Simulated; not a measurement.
**MnO2: the effect of functional**

The system is MnO2.

```
CELL_PARAMETERS angstrom
2.83741 0.00000 0.00000
-1.41870 2.45727 0.00000
0.00000 0.00000 4.57049
ATOMIC_POSITIONS crystal
Mn 0.00000 0.00000 0.50000
O 0.33333 0.66667 0.70629
O 0.66667 0.33333 0.29371
```

Measurements of this composition are mostly on another form, of space group No. 136.

The cell isn't the ideal one: volume scaled by 0.98.

Alike in all runs:

- Program: an electronic-structure code
- Task: single point
- Potentials or basis: all-electron LAPW, scalar-relativistic
- Basis error allowed: 0.002 eV/atom
- k mesh: 11 × 11 × 6
- Occupations: fermi-dirac, width 0.05 eV
- Spin: collinear spin, ferromagnetic start
- Starting moments: [4.0, 0.0, 0.0] μB

```tsv
functional	cutoff	gap on the mesh (eV)	pressure (GPa)	largest force (eV/Å)
LDA	423 eV (chosen from the basis error)	0.37	-4.6	0.24
PBEsol	424 eV (chosen from the basis error)	0.67	2.0	0.13
r2SCAN	424 eV (chosen from the basis error)	?	?	?
```

Task: What does the run with functional r2SCAN give?

Result: gap on the mesh 1.89 eV; pressure 3.4 GPa; largest force 0.22 eV/Å.

Caveats: an odd mesh through Γ misses points on the zone boundary, where band edges often lie; a cell with one magnetic atom can't hold antiferromagnetic order, which such compounds often take.

Wall time of the runs with 3 atoms in the input: PBEsol single point, 47 s; LDA single point, 52 s; r2SCAN single point, 66 s. They ran on 4 threads of Intel Xeon at 2.5 GHz (Skylake/Cascade Lake). The times give a sense of scale, and aren't a controlled comparison. The hosts were shared, and the program was a development build.
